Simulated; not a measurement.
# Band structure of NaMnAs

```xyz
6
Lattice="4.2060 0.0000 0.0000 0.0000 4.2060 0.0000 0.0000 0.0000 7.0770" Properties=species:S:1:pos:R:3 pbc="T T T"
Na    0.0000    2.1030    4.5293
Na    2.1030    0.0000    2.5477
Mn    0.0000    0.0000    0.0000
Mn    2.1030    2.1030    0.0000
As    0.0000    2.1030    1.5074
As    2.1030    0.0000    5.5696
```

Atoms are numbered in the order listed.

The conventional cell has a = 4.206 Å, b = 4.206 Å, c = 7.077 Å, α = 90.00°, β = 90.00°, γ = 90.00°. Na (atom 1) has 5 As at 3.02 to 3.15 Å and 4 Mn at 3.30 Å as nearest neighbours. Around Mn (atom 3) lie 4 As at 2.59 Å and 4 Mn at 2.97 Å. Around As (atom 5) lie 4 Mn at 2.59 Å.

The cell is COD entry 1534140, as deposited and not checked against the literature; nothing was relaxed.

Runs of this kind can end on a higher state of the open shell or of the magnetic order, so this needn't be the ground state of the method.

All numbers below come from DFT, PBE, all-electron LAPW, scalar-relativistic.

Numerical set-up: a Γ-centred 7×7×5 k mesh, Fermi–Dirac smearing of 0.08 eV, basis error target 1 meV/atom, spin-polarised from start moments Mn3 4, Mn4 4 μB, ending with a cell moment of 7.62 μB.

Points in fractions of the reciprocal vectors of this cell: Γ (0, 0, 0), X (0, 0.5, 0), M (0.5, 0.5, 0), Z (0, 0, 0.5), R (0, 0.5, 0.5), A (0.5, 0.5, 0.5). The path joins them by straight lines in the order Γ–X–M–Γ–Z–R–A–Z–X; legs that retrace an earlier one aren't tabulated. Energies are in eV from the Fermi level.

(1) List the spin-up levels at R between -20 and 6 eV.

(2) List the spin-up levels at Γ between -20 and 6 eV.

(3) List the spin-up levels at Z between -20 and 6 eV.

(4) What is the band gap?

## Answers

(1) -10.70 (×2), -4.81 (×2), -3.44 (×2), -3.31 (×2), -2.36 (×4), -2.30 (×2), 0.01 (×2), 0.63 (×2), 1.81 (×2), 4.31 (×2), 5.67 (×2).

(2) -11.52, -10.58, -4.97, -4.09, -3.71 (×2), -3.11, -2.71 (×2), -2.36, -2.18, -1.63, -1.18 (×2), -0.93, 0.41, 0.57, 1.29 (×2), 2.57, 3.13, 4.32, 5.04 (×2), 5.90.

(3) -11.42, -10.71, -4.51, -4.50, -3.73 (×2), -3.11, -2.68 (×2), -2.35, -1.86, -1.63, -1.12 (×2), -1.01, -0.93, 1.03 (×2), 2.41, 2.60, 3.46, 3.56, 4.67.

(4) none: bands cross the Fermi level, a metal.

The run behind this (6 atoms in its input) took 2.7 min of wall time on 2 threads (processor not recorded). The program was a development build.
